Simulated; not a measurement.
Crystal: BaH2.

```
Ba H
1.0
     4.46203    0.00000    0.00000
    -2.23101    3.86423    0.00000
     0.00000    0.00000    6.05529
Ba H
2 4
Direct
  0.33333 0.66667 0.25000
  0.66667 0.33333 0.75000
  0.00000 0.00000 0.00000
  0.00000 0.00000 0.50000
  0.66667 0.33333 0.25000
  0.33333 0.66667 0.75000
```

The cell comes from a database or a generator and needn't be the stable form of this composition.

* Program: an electronic-structure code
* Task: relaxation of cell and atoms
* Functional: PBE
* Dispersion: D3(BJ)
* Potentials or basis: built-in PAW
* Cutoff: 420 eV (not typed: the program's choice for these potentials)
* k mesh: 7 × 7 × 5
* Occupations: fermi-dirac, width 0.05 eV
* Spin: no spin polarisation

At the start: volume 17.40 Å³/atom.

Question: Where does the relaxation end?

Answer: It ends after 6 steps and the volume is 16.40 Å³/atom (-5.8 %); space group P6_3/mmc (No. 194, to 0.05 Å).

The path:
| step | energy change (eV) | largest force (eV/Å) | volume (Å³) |
| --- | --- | --- | --- |
| 1 | 0.0000 | 0.0000 | 104.41 |
| 2 | -0.0256 | 0.0000 | 96.24 |
| 3 | -0.0363 | 0.0000 | 98.79 |
| 4 | -0.0368 | 0.0000 | 98.51 |
| 5 | -0.0369 | 0.0000 | 98.39 |
| 6 | -0.0346 | 0.0000 | 98.39 |

Final structure:
```
Ba H
1.0
     4.39849    0.00000    0.00000
    -2.19925    3.80921    0.00000
     0.00000    0.00000    5.87209
Ba H
2 4
Direct
  0.33333 0.66667 0.25000
  0.66667 0.33333 0.75000
  0.00000 0.00000 0.00000
  0.00000 0.00000 0.50000
  0.66667 0.33333 0.25000
  0.33333 0.66667 0.75000
```

Caveat: the plane-wave basis is chosen anew once the cell has moved, so the energies of steps on either side of that aren't comparable.

Run time: the PBE+D3(BJ) cell relaxation behind this (6 atoms in its input) took 6.7 s on 2 threads of AMD EPYC 7R13 (Zen 3), with a peak memory of 0.44 GiB. Launch command: `dft run input.yaml --threads 2 --pin off --max-ram 5632MiB --backend cpu --events-out ev --progress --plain --runs-dir out`. The host was shared with other jobs. The program was a development build.
